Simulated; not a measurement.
# CaNi2 under changes of volume

One of the cells (15.073 Å³/atom); the others are scaled copies at fixed shape and fractional positions:

```
CELL_PARAMETERS angstrom
0.00000 3.56266 3.56266
3.56266 0.00000 3.56266
3.56266 3.56266 0.00000
ATOMIC_POSITIONS crystal
Ni 0.12500 0.12500 0.62500
Ni 0.12500 0.62500 0.12500
Ni 0.62500 0.12500 0.12500
Ni 0.12500 0.12500 0.12500
Ca 0.75000 0.75000 0.75000
Ca 0.50000 0.50000 0.50000
```

The cell is a database's computed one.

```yaml
Program: an electronic-structure code
Functional: LDA
Potentials_or_basis: built-in PAW
Cutoff: "420 eV (not typed: the program's choice for these potentials)"
k_mesh: 7 × 7 × 7
Occupations: fermi-dirac, width 0.05 eV
Spin: collinear spin, ferromagnetic start
Starting_moments: "[1.0, 1.0, 1.0, 1.0, 0.0, 0.0] μB"
```

```tsv
volume (Å³/atom)	energy over the lowest point (meV/atom)	pressure (GPa)
14.169	0.00	-0.9
14.470	4.06	-3.2
14.772	12.18	-5.3
15.073	23.94	-7.1
15.375	38.90	-8.7
15.676	?	?
15.978	77.12	-11.4
```

What does the run at 15.676 Å³/atom give?

Energy over the lowest point 56.73 meV/atom; pressure -10.1 GPa.

Worked out: A Birch-Murnaghan fit of order 3 (a polynomial in V^(-2/3)) to the other rows has its minimum at 14.05 Å³/atom, just outside them, with B0 = V·E''(V) = 118 GPa and B' = 4.5. It gives 56.71 meV/atom at 15.676 Å³/atom, against the run's 56.73, and -dE/dV = -10.2 GPa, against -10.1.

Energies are extrapolated to zero smearing.

Caveats: the PAW data sets come from PBE, with cores solved anew for the run's functional, which leaves a small shift of forces and pressure; the starting moments weren't kept.

Run times: 7 timed runs behind this (LDA single point; inputs of 6 atoms) took 3.3 to 4 s of wall time each (median 3.6 s), on 2 threads of AMD EPYC 9B45 (Zen 5). Launch command: `dft run input.yaml --threads 2 --pin off --max-ram 5120MiB --backend cpu --events-out ev --progress --plain --runs-dir out`. The hosts were shared, so the times are rough. The program was a development build.
